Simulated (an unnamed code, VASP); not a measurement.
CaH2O2 (Portlandite): VASP beside the unnamed code

The input run.py:

```python
from ase.calculators.vasp import Vasp
from ase.dft.bandgap import bandgap
from ase.io import read

atoms = read('POSCAR')
calc = Vasp(
    directory='calc',
    xc='pbesol',
    pp='PBE',
    setups='gw',
    prec='Accurate',
    encut=550,
    ediff=1e-07,
    ismear=0,
    sigma=0.1,
    lreal=False,
    lasph=True,
    nelm=60,
    algo='Fast',
    isif=2,
    lwave=False,
    lcharg=True,
    lelf=True,
    lvhar=True,
    kpts=[9, 9, 6],
    gamma=True,
)
atoms.calc = calc

print('energy (eV):', atoms.get_potential_energy())
print('free energy (eV):', atoms.get_potential_energy(force_consistent=True))
print('forces (eV/A):')
print(atoms.get_forces())
print('stress (eV/A^3, Voigt):', atoms.get_stress())
print('Fermi level (eV):', calc.get_fermi_level())
gap, top, bottom = bandgap(calc)
print('band gap (eV):', gap, 'from (spin, k, band)', top, 'to', bottom)
```

Contents of POSCAR:

```
CaH2O2
1.0
    3.5890000000      0.0000000000      0.0000000000
   -1.7945000000      3.1081651742      0.0000000000
    0.0000000000      0.0000000000      4.9110000000
Ca O H
1 2 2
Direct
    0.0000000000      0.0000000000      0.0000000000
    0.6666666667      0.3333333333      0.2341000000
    0.3333333333      0.6666666667      0.7659000000
    0.6666666667      0.3333333333      0.4285000000
    0.3333333333      0.6666666667      0.5715000000
```

The input input.yaml:

```yaml
crystal:
  lattice:
    - [3.589, 0.0, 0.0]
    - [-1.7945, 3.1081651742, 0.0]
    - [0.0, 0.0, 4.911]
  atoms:
    - { symbol: Ca, position: [0.0, 0.0, 0.0] }
    - { symbol: O, position: [0.6666666667, 0.3333333333, 0.2341] }
    - { symbol: O, position: [0.3333333333, 0.6666666667, 0.7659] }
    - { symbol: H, position: [0.6666666667, 0.3333333333, 0.4285] }
    - { symbol: H, position: [0.3333333333, 0.6666666667, 0.5715] }
hamiltonian:
  xc: pbesol
  pseudopotentials: { kind: paw }
kpoints:
  mp_grid: { grid: [9, 9, 6] }
scf:
  occupations: { method: gaussian, width: 0.1 }
output:
  forces: true
  stress: true
  eigenvalues: true
```

Alike in both runs: task single point; functional PBEsol; k mesh 9 × 9 × 6; occupations gaussian, width 0.1 eV; no spin polarisation.

```csv
,VASP,unnamed code
version,VASP 6.6.1,unnamed code
potentials or method,"VASP PAW PBE potentials, release 64 (Ca_sv_GW, O_GW, H_GW)",unnamed-code PAW
plane-wave cutoff (eV),550,420
valence electrons in the cell,24,24
```

```csv
,VASP,unnamed code,unnamed code less VASP
gap on the k mesh at the Fermi level (eV),4.09,4.10,+0.009
least direct gap on the mesh (eV),4.09,4.10,+0.009
pressure (GPa),-0.2,0.2,+0.39
largest component of the traceless stress (GPa),4.05,3.64,-0.407
rms of the force components (eV/Å),0.574,0.539,-0.0349
```

Atom by atom the forces differ by 0.035 eV/Å (rms over components). With one functional, cell and mesh, what is left measures potentials, basis and numerics.

Caveats: the PAW data sets were made with another functional, which shifts forces and pressure a little (VASP); an odd mesh through Γ misses points on the zone boundary, where band edges often lie (VASP); odd divisions of the mesh miss points on the zone boundary, where band edges often lie, so the gap on the mesh can be too wide (unnamed code); the pressure holds a Pulay correction of +0.6 GPa for the finite cutoff (unnamed code); the PAW data sets come from PBE, with cores solved anew for the run's functional, which leaves a small shift of forces and pressure (unnamed code); forces of over 1 eV/Å show positions far from the minimum, so gaps and moduli don't describe the material at rest (unnamed code). PBEsol gaps usually lie below the measured ones, often by a third to a half.

Run times:

|  | VASP | unnamed code |
| --- | --- | --- |
| wall time | not given | 1.5 s |
| run on | 1 core | 2 threads |
| processor | Intel Xeon 6975P-C (Granite Rapids) | Arm Neoverse V2 |
| launch command | `python run.py` | `dft run input.yaml --threads 2 --pin off --max-ram 5632MiB --backend cpu --events-out ev --progress --plain --runs-dir out` |

Each time is that of a single run on a host shared with other jobs, which can slow it. A run may also have computed things that aren't shown. The unnamed code was a development build.
